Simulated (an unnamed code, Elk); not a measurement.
**Deep levels in BiTe**

```
CELL_PARAMETERS angstrom
0.00000 3.23500 3.23500
3.23500 0.00000 3.23500
3.23500 3.23500 0.00000
ATOMIC_POSITIONS crystal
Bi 0.00000 0.00000 0.00000
Te 0.50000 0.50000 0.50000
```

Atoms are numbered in the order listed.

The cell is COD entry 9008604, as deposited and not checked against the literature; nothing was relaxed.

Method: DFT, PBE, all-electron APW+lo, Dirac cores, scalar-relativistic bands in Elk 11.2.3 with local patches.

Numerical set-up: a Γ-centred 9×9×9 k mesh, Fermi–Dirac smearing of 0.0816 eV, R·Kmax = 8 on the mean sphere radius, lmax = 10, no spin polarisation; the unnamed code's LAPW agrees with Elk's plain run of this crystal in finding no gap (where the two part, Elk's levels and gaps are left out).

Levels are Kohn–Sham eigenvalues in eV below the Fermi level. Cores are solved by the Dirac equation on point nuclei, without Breit or QED terms; the bands are scalar-relativistic. These are initial-state values: measured binding energies are usually larger (except deep s levels of the heaviest atoms), while splittings and shifts carry over better.

Te2 (sphere radius 2.60 bohr, 49.88 e inside): 1s 31602.8, 2s 4841.1, 2p1/2 4535.3, 2p3/2 4260.8, 3s 959.94, 3p1/2 834.26, 3p3/2 783.09, 3d3/2 561.48, 3d5/2 550.79, 4s 159.87, 4p1/2 116.68, 4p3/2 106.97

Question: List the core levels of Bi1.

Answer: 1s 90519.1, 2s 16245.7, 2p1/2 15605.9, 2p3/2 13285.6, 3s 3918.0, 3p1/2 3629.5, 3p3/2 3110.0, 3d3/2 2638.4, 3d5/2 2528.3, 4s 896.23, 4p1/2 770.86, 4p3/2 642.83, 4d3/2 439.27, 4d5/2 415.38, 4f5/2 151.25, 4f7/2 145.76, 5s 153.39, 5p1/2 109.98, 5p3/2 85.33.

Question: What are the spin–orbit splittings of the core shells of Bi1?

Answer: 2p 2320.3 eV, 3p 519.5 eV, 3d 110.1 eV, 4p 128.0 eV, 4d 23.9 eV, 4f 5.5 eV, 5p 24.7 eV.

Shifts from these values (positive: deeper below the Fermi level) under changes of the run:

```json
{"change": "volume scaled by 0.97", "Bi1 1s (eV)": "0.00", "Bi1 5p3/2 (eV)": "+0.01", "Te2 1s (eV)": "+0.05", "Te2 4p3/2 (eV)": "+0.06"}
{"change": "functional LDA", "Bi1 1s (eV)": "-70.69", "Bi1 5p3/2 (eV)": "?", "Te2 1s (eV)": "-36.02", "Te2 4p3/2 (eV)": "-0.45"}
{"change": "functional AM05", "Bi1 1s (eV)": "-66.04", "Bi1 5p3/2 (eV)": "?", "Te2 1s (eV)": "-33.43", "Te2 4p3/2 (eV)": "-0.26"}
```

Question: What belongs in the row "functional AM05", column "Bi1 5p3/2 (eV)"?

Answer: -0.08.

Question: What belongs in the row "functional LDA", column "Bi1 5p3/2 (eV)"?

Answer: -0.22.

Wall-clock times with 2 atoms in the input: unnamed code, 11 s, on one thread of Arm Neoverse N1 (where recorded). Some hosts were shared, so the times are rough. The unnamed code was a development build.
